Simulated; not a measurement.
Runs of the program on SiO2. Symmetry: Ima2, No. 46, orthorhombic system. Conventional cell: a = 10.217 Å, b = 7.958 Å, c = 4.957 Å, α = 90.00°, β = 90.00°, γ = 90.00°. Si (site symmetry 1) is surrounded by 4 O at 1.61 to 1.62 Å. Around O (site symmetry 2) lie 2 Si at 1.61 Å. O (site symmetry m) has 2 Si at 1.62 Å as nearest neighbours. O (site symmetry 1) is surrounded by 2 Si at 1.62 Å.

```tsv
task	level	cell	cutoff (eV)	points for each segment of the path	gap on the mesh (eV)	pressure (GPa)	relaxed volume (Å³/atom)
relaxation of cell and atoms	LDA	relaxed	420	-	(b)	0.0	(c)
band structure	PBEsol	as given	420	10	5.75	1.0	-
relaxation of cell and atoms	BLYP	relaxed	420	-	(a)	0.0	18.89
relaxation of cell and atoms	r2SCAN	relaxed	500	-	6.45	0.0	17.87
```

Alike in all rows: potentials or basis built-in PAW; no spin polarisation; k mesh 6 × 6 × 6; smearing fermi-dirac 0.05 eV.

Question: Estimate the missing entries.

Answer: (a) 5.62; (b) 5.68; (c) 17.70.

Caveats: the PAW data sets come from PBE, with cores solved anew for the run's functional, which leaves a small shift of forces and pressure; the plane-wave basis is chosen anew once the cell has moved, so the energies of steps on either side of that aren't comparable (some runs); the volume moved by +13 % from the deposited cell, more than functionals usually miss (some runs).

A k mesh can miss the band edges.

Runs at the PBE level aren't shown here.

Wall times with 12 atoms in the input: PBEsol band structure, 56 s; LDA cell relaxation, 2.7 min; BLYP cell relaxation, 2.9 min; r2SCAN cell relaxation, 3.2 min. They ran on 4 threads of Arm Neoverse V2. Launch command: `dft run input.yaml --threads 4 --pin off --max-ram 11264MiB --backend cpu --events-out ev --progress --plain --runs-dir out`. Each time covers all that its run computed. The hosts were shared, so the times are rough. The program was a development build.
